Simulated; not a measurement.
Density of states of Mg$_{2}$FeH$_{6}$ (Fm-3m, a = 6.404 Å, b = 6.404 Å, c = 6.404 Å, α = 90.00°, β = 90.00°, γ = 90.00°), in states per eV and primitive cell, averaged over bins of 0.3 eV. Level of theory: DFT PBE, scalar-relativistic, plane waves, PAW.

Cutoff 420 eV; k points 8×8×8 on the computed 9-atom cell (Γ-centred); Gaussian smearing, width 0.02 eV; no spin polarisation.

The cell is relaxed at this level. The states (both spins) are summed by tetrahedra on a 12×12×12 mesh at the self-consistent density. Energies are bin centres; the table starts no lower than −8 eV and ends at 6 eV, or lower where the solved bands end.

The gap is 1.88 eV at this level, with the zero inside it.

```csv
E − E_F (eV),total,Fe 3d,H 1s,Mg 3s,Fe 4s
-7.90,1.08,0.02,0.69,0.11,0.25
-7.60,0.85,0.02,0.56,0.05,0.21
-7.30,0.32,0.01,0.23,0.06,0.02
-7.00,0.96,0.05,0.73,0.14,0.03
-6.70,1.28,0.11,0.99,0.11,0.06
-6.40,0.94,0.08,0.72,0.07,0.06
-6.10,1.18,0.11,0.84,0.16,0.05
-5.80,1.46,0.14,1.00,0.25,0.05
-5.50,1.63,0.21,1.09,0.25,0.04
-5.20,2.20,0.39,1.44,0.29,0.03
-4.90,4.15,1.24,2.55,0.25,0.03
-4.60,4.05,1.39,2.46,0.11,0.01
-4.30,2.77,0.99,1.61,0.08,0.03
-4.00,2.79,0.98,1.54,0.16,0.07
-3.70,2.24,0.63,1.43,0.08,0.03
-3.40,2.37,0.49,1.71,0.05,0.02
-3.10,3.30,0.47,2.62,0.03,0.01
-2.80,1.71,0.08,1.52,0.01,0.01
-2.50,0.00,0.00,0.00,0.00,0.00
-2.20,0.29,0.20,0.01,0.07,0.00
-1.90,1.11,0.84,0.06,0.17,0.00
-1.60,3.09,2.55,0.16,0.19,0.00
-1.30,8.48,7.56,0.32,0.20,0.02
-1.00,7.04,6.64,0.15,0.03,0.00
-0.70,0.00,0.00,0.00,0.00,0.00
-0.40,0.00,0.00,0.00,0.00,0.00
-0.10,0.00,0.00,0.00,0.00,0.00
0.20,0.00,0.00,0.00,0.00,0.00
0.50,0.00,0.00,0.00,0.00,0.00
0.80,0.00,0.00,0.00,0.00,0.00
1.10,0.48,0.27,0.16,0.01,0.00
1.40,0.99,0.50,0.34,0.04,0.01
1.70,1.79,0.81,0.63,0.13,0.01
2.00,1.89,0.77,0.66,0.20,0.00
2.30,0.78,0.31,0.29,0.07,0.00
2.60,1.01,0.41,0.41,0.03,0.00
2.90,1.95,0.71,0.68,0.30,0.01
3.20,2.74,0.83,0.80,0.73,0.01
3.50,1.77,0.41,0.42,0.65,0.00
3.80,3.06,0.60,0.71,1.25,0.02
4.10,2.27,0.44,0.65,0.81,0.02
4.40,1.77,0.28,0.43,0.62,0.04
4.70,2.13,0.25,0.42,0.57,0.03
5.00,2.20,0.19,0.42,0.55,0.03
5.30,2.01,0.12,0.30,0.43,0.04
5.60,2.07,0.10,0.29,0.44,0.09
```

The columns after the total are the main Löwdin projections on the occupied valence shells of the potentials; 1 other is left out. The rest of the total lies in those, in shells that are empty in the free atom, which aren't projected, and between the atoms.

A ferromagnetic start lost its moments in a first run, so spin was left out; other magnetic orders weren't tried.

Cost: 1 run of about 1.2 core-minutes, on Arm Neoverse V2 (shared hosts).